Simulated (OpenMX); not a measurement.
Input of an OpenMX 3.8.5 run:

The input InTe.dat:

```
System.CurrrentDirectory             ./
System.Name                          InTe
DATA.PATH                            ./DFT_DATA13
level.of.stdout                      1
level.of.fileout                     0
Species.Number                       2
<Definition.of.Atomic.Species
  Te  Te7.0-s3p3d2f1         Te_PBE13
  In  In7.0-s3p2d2f1         In_PBE13
Definition.of.Atomic.Species>

Atoms.Number                         2
Atoms.SpeciesAndCoordinates.Unit     FRAC
<Atoms.SpeciesAndCoordinates
    1  Te    0.5023910000    0.5056380000    0.4926300000   8.000  8.000
    2  In    0.0002940000   -0.0120640000    0.0050460000   6.500  6.500
Atoms.SpeciesAndCoordinates>

Atoms.UnitVectors.Unit               Ang
<Atoms.UnitVectors
     0.0000000000    3.0800000000    3.0800000000
     3.0800000000    0.0000000000    3.0800000000
     3.0800000000    3.0800000000    0.0000000000
Atoms.UnitVectors>

scf.XcType                           GGA-PBE
scf.SpinPolarization                 off
scf.ElectronicTemperature            580.226
scf.energycutoff                     260.0
scf.maxIter                          100
scf.EigenvalueSolver                 band
scf.Kgrid                            9 9 9
scf.Mixing.Type                      rmm-diisk
scf.Init.Mixing.Weight               0.05
scf.Min.Mixing.Weight                0.001
scf.Max.Mixing.Weight                0.3
scf.Mixing.History                   25
scf.Mixing.StartPulay                8
scf.criterion                        1.0e-8
scf.stress.tensor                    on
MD.Type                              nomd
```

Potentials or basis: OpenMX 2013 PBE set, Te7.0-s3p3d2f1, In7.0-s3p2d2f1, grid cutoff 260 Ry.

Command:

```sh
$ openmx InTe.dat -nt 1 > InTe.std
```

Task: Estimate the band gap on the k mesh.

Result: None (metal or under the smearing width).

Task: Estimate the pressure.

Result: 4.0 GPa.

Caveat: the real-space grid is coarse for these elements, which adds noise of up to some 20 meV/atom to energies and shifts forces, pressures and volumes; the basis of atomic orbitals isn't converged, which shifts pressures, moduli and gaps. The run has no spin-orbit coupling, so splittings on Te are missing.

Time and hardware: the PBE single point behind this (2 atoms in its input) took 87 s (wall time) on one thread of Arm Neoverse V2. The host was shared with other jobs, which can slow a run.
